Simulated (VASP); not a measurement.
# TiS2 (P-3m1) in VASP: further runs

The runs below take TiS2 through single point, with RPBE, HSE06.

All numbers are computed with VASP 6.6.1; they aren't measurements. Logs are shortened: lines on timing, memory, paths and dates and some standing lists are left out, and cuts for length are marked.

## Step 1: Starting point

Symmetry: P-3m1, No. 164, trigonal system. Conventional cell: a = 3.412 Å, b = 3.412 Å, c = 5.695 Å, α = 90.00°, β = 90.00°, γ = 120.00°. Ti (site symmetry -3m) has 6 S at 2.43 Å as nearest neighbours. Around S (site symmetry 3m) lie 3 Ti at 2.43 Å.

## Step 2: Single point, RPBE

Contents of INCAR:

```
  ALGO = Normal
  EDIFF = 1E-7
  ENCUT = 520
  GGA = RP
  ISIF = 2
  ISMEAR = 0
  LASPH = True
  LCHARG = True
  LELF = True
  LREAL = False
  LVHAR = True
  LWAVE = False
  NELM = 80
  PREC = Accurate
  SIGMA = 0.05
```

Contents of KPOINTS:

```
k-points
0
Gamma
  9 9 5
```

Contents of POSCAR:

```
TiS2
3.412
    1.000000000000      0.000000000000      0.000000000000
   -0.500000000000      0.866025403781      0.000000000000
    0.000000000000      0.000000000000      1.669109026964
Ti S
1 2
Direct
    0.0000000000      0.0000000000      0.0000000000
    0.6666666667      0.3333333333      0.7500000000
    0.3333333333      0.6666666667      0.2500000000
```

Potentials or basis: VASP PAW PBE potentials, release 64 (Ti_sv, S).

On the command line:

```console
$ cat potpaw_PBE.64/Ti_sv/POTCAR potpaw_PBE.64/S/POTCAR > POTCAR
$ mpirun -np 1 vasp_std > vasp.out
```

OUTCAR:

```text
EDIFF = 1E-7
   ENCUT = 520
   GGA = RP
   ISIF = 2
   ISMEAR = 0
   LASPH = True
   LREAL = False
   NELM = 80
   PREC = Accurate

 ion  position               nearest neighbor table
   1  0.000  0.000  0.000-   2 2.43   3 2.43   3 2.43   2 2.43   2 2.43   3 2.43
   2  0.667  0.333  0.750-   1 2.43   1 2.43   1 2.43
   3  0.333  0.667  0.250-   1 2.43   1 2.43   1 2.43

  LATTYP: Found a hexagonal cell.
 ALAT       =     3.4120000000
 C/A-ratio  =     1.6691090270

  Lattice vectors:

 A1 = (   3.4120000000,   0.0000000000,   0.0000000000)
 A2 = (  -1.7060000000,   2.9548786777,   0.0000000000)
 A3 = (   0.0000000000,   0.0000000000,   5.6950000000)

Analysis of symmetry for initial positions (statically):
=====================================================================
 Subroutine PRICEL returns:
 Original cell was already a primitive cell.

 Routine SETGRP: Setting up the symmetry group for a
 hexagonal supercell.

 Subroutine GETGRP returns: Found 12 space group operations
 (whereof 12 operations were pure point group operations)
 out of a pool of 24 trial point group operations.

The static configuration has the point symmetry D_3d.

Analysis of symmetry for dynamics (positions and initial velocities):
=====================================================================
 Subroutine PRICEL returns:
 Original cell was already a primitive cell.

 Routine SETGRP: Setting up the symmetry group for a
 hexagonal supercell.

 Subroutine GETGRP returns: Found 12 space group operations
 (whereof 12 operations were pure point group operations)
 out of a pool of 24 trial point group operations.

The dynamic configuration has the point symmetry D_3d.

 Subroutine INISYM returns: Found 12 space group operations
 (whereof 12 operations are pure point group operations),
 and found     1 'primitive' translations

----------------------------------------------------------------------------------------

                                     Primitive cell

  volume of cell :      57.4173

  direct lattice vectors                    reciprocal lattice vectors
[... 79 lines left out ...]
 SYSTEM =  unknown system
   PREC   = accura    normal or accurate (medium, high low for compatibility)
   ISTART =      0    job   : 0-new  1-cont  2-samecut
   ICHARG =      2    charge: 1-file 2-atom 10-const
   ISPIN  =      1    spin polarized calculation?
   LNONCOLLINEAR =      F non collinear calculations
   LSORBIT =      F    spin-orbit coupling
   LASPH  =      T    aspherical Exc in radial PAW
   ENCUT  =  520.0 eV  38.22 Ry    6.18 a.u.   6.34  6.34 10.59*2*pi/ulx,y,z
   NELM   =     80;   NELMIN=  2; NELMDL= -5     # of ELM steps
   EDIFF  = 0.1E-06   stopping-criterion for ELM
   LREAL  =      F    real-space projection
   EDIFFG = 0.1E-05   stopping-criterion for IOM
   NSW    =      0    number of steps for IOM
   IBRION =     -1    ionic relax: 0-MD 1-quasi-New 2-CG
   NFREE  =      0    steps in history (QN), initial steepest desc. (CG)
   ISIF   =      2    stress and relaxation
   ISYM   =      2    0-nonsym 1-usesym 2-fastsym
   POTIM  = 0.5000    time-step for ionic-motion
   TEBEG  =    0.0;   TEEND  =   0.0 temperature during run
   PSTRESS=    0.0 pullay stress
   NELECT =      24.0000    total number of electrons
   NUPDOWN=      -1.0000    fix difference up-down
   EMIN   =  10.00;   EMAX   =-10.00  energy-range for DOS
   EFERMI =   0.00;   METHOD = LEGACY
   ISMEAR =     0;   SIGMA  =   0.05  broadening in eV -4-tet -1-fermi 0-gaus
   EFERMI_NEDOS =   21; number of points for ismear=-14 and -15
   IALGO  =     38    algorithm
   IMIX   =      4    mixing-type and parameters
     AMIX     =   0.40;   BMIX     =  1.00
     AMIX_MAG =   1.60;   BMIX_MAG =  1.00
  volume/ion in A,a.u.               =      19.14       129.16
  Fermi-wavevector in a.u.,A,eV,Ry     =   1.224046  2.313112 20.385458  1.498289
  Thomas-Fermi vector in A             =   2.359135
   LORBIT       =      0    0 simple, 1 ext, 2 COOP (PROOUT), +10 PAW based schemes
   GGA     = RP    functional components
   LHFCALC =     F    Hartree Fock is set to
   AEXX    =    0.0000 exact exchange contribution
   IVDW    =     0    specifies the selected vdW correction
   LEPSILON=     F    determine dielectric tensor
   LRPA    =     F    only Hartree local field effects (RPA)
 non-spin polarized calculation
 Gauss-broadening in eV      SIGMA  =   0.05
  energy-cutoff  :      520.00
  volume of cell :       57.42
 maximum number of plane-waves:      1575
 NGX is ok and might be reduce to    28
   NGX = 13   NGY = 13   NGZ = 21

 number of electron      23.9999999 magnetization

 Free energy of the ion-electron system (eV)
  ---------------------------------------------------
  ext. energy  EPLUGINS =         0.00000000
  ---------------------------------------------------
  free energy    TOTEN  =       -18.83614946 eV

  energy without entropy =      -18.83535392  energy(sigma->0) =      -18.83575169

 E-fermi :   5.5363     XC(G=0):  -9.9216

 val. band max:        5.5316688202   @ k =   0.0000   0.4444   0.4000
 cond. band min:       5.5856144032   @ k =   0.0000   0.0000   0.0000
 fundamental gap:      0.0539455830
 Fermi energy:         5.5363072788

 k-point     1 :       0.0000    0.0000    0.0000
  band No.  band energies     occupation
      1     -52.3009      2.00000
      2     -28.4505      2.00000
      3     -28.4043      2.00000
      4     -28.4043      2.00000
      5      -8.2137      2.00000
      6      -6.5482      2.00000
[... 433 lines left out ...]
      3     -28.4350      2.00000
      4     -28.4268      2.00000
      5      -7.2726      2.00000
      6      -6.4624      2.00000
[... 8 lines left out ...]
     15       7.4702      0.00000
     16       8.3275      0.00000

 [... further k-points ...]
[... 5 lines left out ...]
  --------------------------------------------------------------------------------------
  -------------------------------------------------------------------------------------
  Total        0.9647175      0.9647175      1.3609296      0.0000000      0.0000000      0.0000000
  in kB       26.9195836     26.9195836     37.9755282      0.0000000      0.0000000      0.0000000
  external PRESSURE =      30.6048985 kB  Pullay stress =       0.0000000 kB

 VOLUME and BASIS-vectors are now :
 -----------------------------------------------------------------------------
  energy-cutoff  :      520.00
  volume of cell :       57.42
      direct lattice vectors                 reciprocal lattice vectors
     3.412000000  0.000000000  0.000000000     0.293083236  0.169211685  0.000000000
    -1.706000000  2.954878678  0.000000000     0.000000000  0.338423370  0.000000000
     0.000000000  0.000000000  5.695000000     0.000000000  0.000000000  0.175592625

 POSITION                                       TOTAL-FORCE (eV/Angst)
 -----------------------------------------------------------------------------------
      0.00000      0.00000      0.00000         0.000000      0.000000      0.000000
      1.70600      0.98496      4.27125        -0.000000     -0.000000      0.067842
     -0.00000      1.96992      1.42375         0.000000      0.000000     -0.067842
 -----------------------------------------------------------------------------------
    total drift:                               -0.000000     -0.000000     -0.000000

  FREE ENERGIE OF THE ION-ELECTRON SYSTEM (eV)
  ---------------------------------------------------
  free  energy   TOTEN  =       -18.8361494631 eV

  energy  without entropy=      -18.8353539156  energy(sigma->0) =      -18.83575169
```

stdout:

```text
POSCAR found type information on POSCAR TiS
 POSCAR found :  2 types and       3 ions
 scaLAPACK will be used
 -----------------------------------------------------------------------------
|                                                                             |
|                                                                             |
|     You enforced a specific xc type in the INCAR file but a different       |
|     I HOPE YOU KNOW WHAT YOU ARE DOING!                                     |
|                                                                             |
 -----------------------------------------------------------------------------

 LDA part: xc-table for (Slater+PW92), standard interpolation
 POSCAR, INCAR and KPOINTS ok, starting setup
 FFT: planning ... GRIDC
 FFT: planning ... GRID_SOFT
 FFT: planning ... GRID
 WAVECAR not read
 entering main loop
```

It took 32 s on 1 thread of AMD EPYC 9R45 (Zen 5), shared host; peak memory 0.17 GiB.

Results:

- Free energy: -18.8361 eV
- Pressure: 3.1 GPa
- Largest force: 0.068 eV/Å
- Band gap on the k mesh: none (metal or under the smearing width)

Forces on the atoms (eV/Å):
```
Ti   0.000  0.000  0.000
S    0.000  0.000  0.068
S    0.000  0.000 -0.068
```

Levels at points of the mesh, in eV from the Fermi level:
```
           k point  band 10  band 11  band 12  band 13  band 14  band 15
(0.00, 0.00, 0.00)    -0.05     0.05     0.05     0.50     0.50     0.92
```

Caveat: the PAW data sets were made with another functional, which shifts forces and pressure a little.

## Step 3: Single point, RPBE

Contents of run.py:

```python
from ase.calculators.vasp import Vasp
from ase.dft.bandgap import bandgap
from ase.io import read

atoms = read('TiS2.xyz')
calc = Vasp(
    directory='calc',
    xc='rpbe',
    pp='PBE',
    setups='recommended',
    prec='Accurate',
    encut=520,
    ediff=1e-06,
    ismear=0,
    sigma=0.05,
    lreal=False,
    lasph=True,
    nelm=100,
    algo='Fast',
    isif=2,
    lwave=False,
    lcharg=False,
    kpts=[9, 9, 5],
    gamma=True,
    nbands=19,
)
atoms.calc = calc

print('energy (eV):', atoms.get_potential_energy())
print('free energy (eV):', atoms.get_potential_energy(force_consistent=True))
print('forces (eV/A):')
print(atoms.get_forces())
print('stress (eV/A^3, Voigt):', atoms.get_stress())
print('Fermi level (eV):', calc.get_fermi_level())
gap, top, bottom = bandgap(calc)
print('band gap (eV):', gap, 'from (spin, k, band)', top, 'to', bottom)
```

Contents of TiS2.xyz:

```xyz
3
Lattice="3.4120000000 0.0000000000 0.0000000000 -1.7060000000 2.9548786777 0.0000000000 0.0000000000 0.0000000000 5.6950000000" Properties=species:S:1:pos:R:3 pbc="T T T"
Ti     0.0000000000      0.0000000000      0.0000000000
S      1.7060000002      0.9849595591      4.2712500000
S     -0.0000000002      1.9699191186      1.4237500000
```

Potentials or basis: VASP PAW PBE potentials, release 64 (Ti_sv, S).

On the command line:

```console
$ python run.py
```

Run time: 69 s. Hardware: 1 thread of AMD EPYC 9R45 (Zen 5), shared host; peak memory 0.17 GiB.

The run converged. Its results:

```
Free energy            : -18.8361 eV
Pressure               : 3.1 GPa
Largest force          : 0.068 eV/Å
Band gap on the k mesh : none (metal or under the smearing width)
```

Forces on the atoms (eV/Å):
```
Ti   0.000  0.000  0.000
S    0.000  0.000  0.068
S    0.000  0.000 -0.068
```

Stress tensor (GPa, compression positive):
```
2.75 0.00 0.00
0.00 2.75 0.00
0.00 0.00 3.87
```

Levels at points of the mesh, in eV from the Fermi level:
```csv
k point,band 8,band 9,band 10,band 11,band 12,band 13,band 14,band 15,band 16,band 17
"(0.00, 0.00, 0.00)",-2.78,-2.78,-0.05,0.05,0.05,0.50,0.50,0.92,3.41,3.41
```

Caveat: the PAW data sets were made with another functional, which shifts forces and pressure a little.

## Step 4: Single point, HSE06

Contents of POSCAR:

```
TiS2
1.0
    3.4120000000      0.0000000000      0.0000000000
   -1.7060000000      2.9548786777      0.0000000000
    0.0000000000      0.0000000000      5.6950000000
Ti S
1 2
Direct
    0.0000000000      0.0000000000      0.0000000000
    0.6666666667      0.3333333333      0.7500000000
    0.3333333333      0.6666666667      0.2500000000
```

Contents of INCAR.step1:

```
ALGO     = Normal         # electronic algorithm
EDIFF    = 1E-5           # SCF threshold, eV
ENCUT    = 280            # plane-wave cutoff, eV
GGA      = PE             # functional
ISIF     = 2              # what is computed and relaxed
ISMEAR   = 0              # smearing method
LASPH    = True           # aspherical terms in the spheres
LREAL    = False          # projectors in reciprocal space
LWAVE    = True           # write WAVECAR
NBANDS   = 20             # bands
NELM     = 100            # most SCF steps
NKRED    = 1            
PREC     = Accurate       # precision mode
SIGMA    = 0.01           # smearing width, eV
```

Contents of INCAR.step2:

```
ALGO     = Normal         # electronic algorithm
EDIFF    = 1E-6           # SCF threshold, eV
ENCUT    = 280            # plane-wave cutoff, eV
GGA      = PE             # functional
HFSCREEN = 0.2            # screening, 1/A
ISIF     = 2              # what is computed and relaxed
ISMEAR   = 0              # smearing method
ISTART   = 1            
LASPH    = True           # aspherical terms in the spheres
LCHARG   = False          # write CHGCAR
LHFCALC  = True           # exact exchange
LREAL    = False          # projectors in reciprocal space
LWAVE    = False          # write WAVECAR
NBANDS   = 20             # bands
NELM     = 100            # most SCF steps
NKRED    = 1            
PREC     = Accurate       # precision mode
PRECFOCK = Fast         
SIGMA    = 0.01           # smearing width, eV
```

Contents of KPOINTS:

```
k-points
0
Gamma
  5 5 3
```

On the command line:

```console
$ cat potpaw_PBE.64/Ti_sv/POTCAR potpaw_PBE.64/S/POTCAR > POTCAR
$ cp INCAR.step1 INCAR
$ mpirun -np 1 vasp_std > vasp.out
$ cp INCAR.step2 INCAR
$ mpirun -np 1 vasp_std > vasp.out
```

Wall time 8 min (1 thread of AMD EPYC 7R43 (Zen 3), shared host); peak memory 0.2 GiB.

These settings aren't checked as converged: the numbers below hold their error.

Results:

| Property | Result |
| --- | --- |
| Free energy | -24.2076 eV |
| Largest force | 0.512 eV/Å |
| Band gap on the k mesh | 0.66 eV, indirect (least direct gap 1.15 eV) |

Caveat: the k mesh is coarse (spacing up to 0.43 Å⁻¹), so the values aren't converged, least of all with exact exchange; the cutoff is under 1.25 times the usual one of these potentials, so pressure, stress and relaxed cells hold a basis-set (Pulay) error; the PAW data sets were made with another functional, which shifts forces and pressure a little; an odd mesh through Γ misses points on the zone boundary, where band edges often lie.
